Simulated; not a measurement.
Predict the output of the script below (unnamed code through its Python package).

Script `run_edit.py`:
```python
"""Keys set on an Input object, for LaP2Pd2."""

import warnings

import dft as az
from pymatgen.core import Lattice, Structure
from pymatgen.io.ase import AseAtomsAdaptor

warnings.simplefilter("ignore", az.DeckWarning)

pmg_structure = Structure(
    Lattice([[-2.106047, 2.106047, 4.966738], [2.106047, -2.106047, 4.966738], [2.106047, 2.106047, -4.966738]]),
    ["La", "P", "P", "Pd", "Pd"],
    [
        [0.0, 0.0, 0.0],
        [0.386864, 0.386864, 0.0],
        [0.613136, 0.613136, 0.0],
        [0.75, 0.25, 0.5],
        [0.25, 0.75, 0.5],
    ],
)
xtal = az.Crystal.from_ase(AseAtomsAdaptor.get_atoms(pmg_structure))

job = xtal.calculation()
job = job.functional("PBEsol", dispersion="d4")
job = job.kpoints(spacing=0.38)
job = job.occupations(az.OccupationsMethod.GAUSSIAN, width=0.05)
job = job.mixing("broyden", beta=0.3).band_table()
typed = job.input()
rows = []
for value in [0.0001, 1e-06, 1e-08]:
    edited = typed.set(az.key.scf.convergence.dr2_threshold, value)
    report = az.Session.from_dict(edited).plan().execute().report
    rows.append((value, report["free_energy_ev"], report["n_iterations"], len(report["eigenvalues_ev"][0]) if "eigenvalues_ev" in report else 0))
for row in rows:
    print("; ".join(f"{name} = {round(v, 4) if isinstance(v, float) else v}" for name, v in zip(["threshold eV", "F eV", "iterations", "bands listed"], row)))
print(edited.to_yaml())
```

```console
$ python run_edit.py
threshold eV = 0.0001; F eV = -21461.3432; iterations = 5; bands listed = 35
threshold eV = 0.0; F eV = -21461.3432; iterations = 8; bands listed = 35
threshold eV = 0.0; F eV = -21461.3432; iterations = 11; bands listed = 35
crystal:
  lattice:
    - [-2.106047, 2.106047, 4.966738]
    - [2.106047, -2.106047, 4.966738]
    - [2.106047, 2.106047, -4.966738]
  atoms:
    - { symbol: La, position: [0.0, 0.0, 0.0] }
    - { symbol: P, position: [0.386864, 0.386864, 0.0] }
    - { symbol: P, position: [0.613136, 0.613136, 0.0] }
    - { symbol: Pd, position: [0.7499999999999999, 0.25000000000000006, 0.49999999999999994] }
    - { symbol: Pd, position: [0.25, 0.75, 0.5] }
kpoints:
  mp_grid:
    kspacing: 0.38
hamiltonian:
  xc: pbesol
  dispersion: d4
scf:
  mixing:
    algorithm: broyden
    beta: 0.3
  occupations:
    method: gaussian
    width: 0.05
  convergence:
    dr2_threshold: 1.0e-08
output:
  eigenvalues: true
```

Caveats:
- The settings weren't tested for convergence.
- Dispersion corrections can be off by several per cent in the lattices of metals, and by several GPa in the pressure at a fixed cell.
- This cell is a computed structure, which may not be the phase found in nature.
- The script silences the warnings on its input, which a real study should read.
- The whole script took 28 s on 1 thread of Arm Neoverse V1 (shared host), peak memory 0.52 GiB.
